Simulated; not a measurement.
Geometry optimisation: input, command and trajectory.

```yaml
crystal:
  lattice:
    - [1.9861082654, -6.1348858189, 0.0]
    - [1.9861082654, 6.1348858189, 0.0]
    - [0.0, 0.0, 4.047430301]
  atoms:
    - { symbol: Ti, position: [0.6560194564, 0.3439805436, 0.0] }
    - { symbol: Ti, position: [0.3439805436, 0.6560194564, 0.0] }
    - { symbol: Al, position: [0.0, 0.0, 0.0] }
    - { symbol: Al, position: [0.8270919802, 0.1729080198, 0.5] }
    - { symbol: Al, position: [0.1729080198, 0.8270919802, 0.5] }
    - { symbol: Al, position: [0.5, 0.5, 0.5] }
basis:
  ecutwfc: 420
kpoints:
  mp_grid: { grid: [10, 10, 10] }
hamiltonian:
  xc: pbe
scf:
  occupations: { method: gaussian, width: 0.1 }
output:
  forces: true
  stress: true
  eigenvalues: true
relax:
  adjacent_minimum: "off"
  f_tol: 0.01
  max_steps: 30
  cell: { stress_tol: 0.1, fix: [volume] }
```

```bash
dft run input.yaml --threads 1 --pin off --max-ram 2560MiB --backend cpu --events-out ev --progress --plain --runs-dir out
```

Method: DFT PBE, scalar-relativistic, plane waves, PAW.

The volume is held at 1.03 times that of the relaxed cell.

Of 4 frames 3 are shown, positions in Å and forces in eV/Å; the SCF threshold varies from step to step. Steps run on the plane waves of an earlier cell, with a Pulay correction in the pressure. The basis is chosen afresh for the last frame, the zero of the energies, and at times for earlier ones too; energy and pressure step there, also at an unchanged geometry.

```xyz
6
Lattice="1.9861 -6.1349 0.0000 1.9861 6.1349 0.0000 0.0000 0.0000 4.0474" Properties=species:S:1:pos:R:3:forces:R:3 pbc="T T T" step=1 free_energy_over_end_meV_per_atom=0.04 pressure_GPa=-3.03
Ti    1.9861   -1.9143    0.0000    0.0000    0.0228    0.0000
Ti    1.9861    1.9143    0.0000    0.0000   -0.0228    0.0000
Al    0.0000    0.0000    0.0000    0.0000    0.0000    0.0000
Al    1.9861   -4.0133    2.0237    0.0000    0.0363    0.0000
Al    1.9861    4.0133    2.0237    0.0000   -0.0363    0.0000
Al    1.9861    0.0000    2.0237    0.0000    0.0000    0.0000
6
Lattice="1.9848 -6.1360 0.0000 1.9848 6.1360 0.0000 0.0000 0.0000 4.0494" Properties=species:S:1:pos:R:3:forces:R:3 pbc="T T T" step=2 free_energy_over_end_meV_per_atom=0.01 pressure_GPa=-3.00
Ti    1.9848   -1.9099    0.0000    0.0000   -0.0193    0.0000
Ti    1.9848    1.9099    0.0000    0.0000    0.0193    0.0000
Al    0.0000    0.0000    0.0000    0.0000    0.0000    0.0000
Al    1.9848   -4.0083    2.0247    0.0000   -0.0035    0.0000
Al    1.9848    4.0083    2.0247    0.0000    0.0035    0.0000
Al    1.9848    0.0000    2.0247    0.0000    0.0000    0.0000
6
Lattice="1.9854 -6.1345 0.0000 1.9854 6.1345 0.0000 0.0000 0.0000 4.0491" Properties=species:S:1:pos:R:3:forces:R:3 pbc="T T T" step=4 free_energy_over_end_meV_per_atom=0.00 pressure_GPa=-3.00
Ti    1.9854   -1.9115    0.0000    0.0000    0.0006    0.0000
Ti    1.9854    1.9115    0.0000    0.0000   -0.0006    0.0000
Al    0.0000    0.0000    0.0000    0.0000    0.0000    0.0000
Al    1.9854   -4.0080    2.0245    0.0000   -0.0005    0.0000
Al    1.9854    4.0080    2.0245    0.0000    0.0005    0.0000
Al    1.9854    0.0000    2.0245    0.0000    0.0000    0.0000
```

Time: 100 s on 1 thread of Intel(R) Xeon(R) Platinum 8259CL CPU @ 2.50GHz (Skylake/Cascade Lake), with other jobs on the host, peak memory 0.71 GiB.